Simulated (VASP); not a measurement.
Set up this calculation in VASP 6.6.1, as the native input.

```
Task                   : single point
Functional             : PBEsol
Potentials or basis    : VASP PAW PBE potentials, release 64 (Ca_sv, Cl)
Cutoff                 : 520 eV
k mesh                 : 6 × 6 × 4
Occupations            : gaussian, width 0.02 eV
Spin                   : no spin polarisation
Dipole correction      : no
Further INCAR settings : ALGO = Fast; EDIFF = 1e-07; NBANDS = 33
```

The structure of CaCl2 lies in POSCAR:

```
CaCl2
1.0
    3.1796225494      3.1796225494      0.0000000000
   -3.1796225494      3.1796225494      0.0000000000
    0.0000000000      0.0000000000      6.7433859453
Ca Cl
2 4
Direct
    0.0000000000      0.0000000000      0.0000000000
    0.5000000000      0.5000000000      0.5000000000
    0.0000000000      0.5000000000      0.7500000000
    0.5000000000      0.0000000000      0.7500000000
    0.5000000000      0.0000000000      0.2500000000
    0.0000000000      0.5000000000      0.2500000000
```

The cell comes from a database or a generator and needn't be the stable form of this composition.

One way to write it, as run:

INCAR

```
  PREC = Accurate
  ENCUT = 520
  EDIFF = 1E-7
  ISMEAR = 0
  SIGMA = 0.02
  LREAL = False
  LASPH = True
  NELM = 100
  ALGO = Fast
  ISIF = 2
  LWAVE = False
  LCHARG = False
  GGA = PS
  NBANDS = 33
```

KPOINTS

```
regular mesh
0
Gamma
  6 6 4
```

Potentials or basis: VASP PAW PBE potentials, release 64 (Ca_sv, Cl).

Run with:

```console
$ cat potpaw_PBE.64/Ca_sv/POTCAR potpaw_PBE.64/Cl/POTCAR > POTCAR
$ mpirun -np 1 vasp_std > vasp.out
```

Results of the run:

```yaml
Pressure: 3.5 GPa
Band_gap_on_the_k_mesh: 4.42 eV
```

Caveat: the PAW data sets were made with another functional, which shifts forces and pressure a little.

Wall time 5.3 min on 1 thread of Intel(R) Xeon(R) Platinum 8375C CPU @ 2.90GHz (Ice Lake), on a shared host, peak memory 0.29 GiB.
